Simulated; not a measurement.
# La₂Sb squeezed and stretched

A database entry relaxed whole under r2SCAN (I4/mmm):

```
La Sb
1.0
    -2.32854    2.32854    9.15282
     2.32854   -2.32854    9.15282
     2.32854    2.32854   -9.15282
La Sb
4 2
Direct
  0.50000 0.00000 0.50000
  0.00000 0.50000 0.50000
  0.32098 0.32098 0.00000
  0.67902 0.67902 0.00000
  0.13797 0.13797 0.00000
  0.86203 0.86203 0.00000
```

The cell was scaled uniformly, its shape held, and the atoms relaxed at each volume with plane-wave PAW DFT (r2SCAN, 500 eV, 10×10×10 Γ-centred mesh, fermi-dirac occupations of width 0.100 eV; no spin, no spin-orbit coupling). One row is withheld.

| volume (Å³/atom) | energy over the lowest (meV/atom) | pressure (GPa) |
| --- | --- | --- |
| 31.100 | 21.0 | 3.75 |
| 31.762 | 8.7 | 2.35 |
| 32.423 | 1.9 | 1.09 |
| 33.085 | ? | ? |
| 33.747 | 2.6 | -1.07 |
| 34.408 | 9.2 | -2.00 |

Task: Fit the pressures of the other rows to the third-order Birch-Murnaghan form.

Result: With f = [(V₀/V)^(2/3) − 1]/2 and P = 3B₀f(1 + 2f)^(5/2)[1 + 3(B₀′ − 4)f/2], least squares gives V₀ = 33.06 Å³ an atom, B₀ = 54.2 GPa and B₀′ = 4.1; the rows miss the fit by less than 0.01 GPa. The slope of the energies differs from these pressures by 0.06 GPa, since they are taken to zero smearing while pressures follow the free energy.

Task: What does the withheld row hold?

Result: The fit gives -0.05 GPa at 33.085 Å³; the run gave -0.04 GPa and 0.0 meV an atom.

Caveats: the shape of the cell was held, so B₀ is an upper bound where the axes differ in stiffness; 0 K, fixed nuclei; the symmetry was kept, and this need not be the phase that is stable at 0 K; one mesh for all volumes; pressure is positive in compression.

Cost: 7 timed runs behind this (inputs of 6 atoms) took 3.6 to 8.7 min of wall time each (median 5.7 min), on 2 threads of Intel Xeon Platinum 8259CL (Skylake/Cascade Lake). Launch command: `dft run input.yaml --threads 2 --pin off --max-ram 5632MiB --backend cpu --events-out ev --progress --plain --runs-dir out`. The hosts were shared, so the times are rough. The program was a development build.
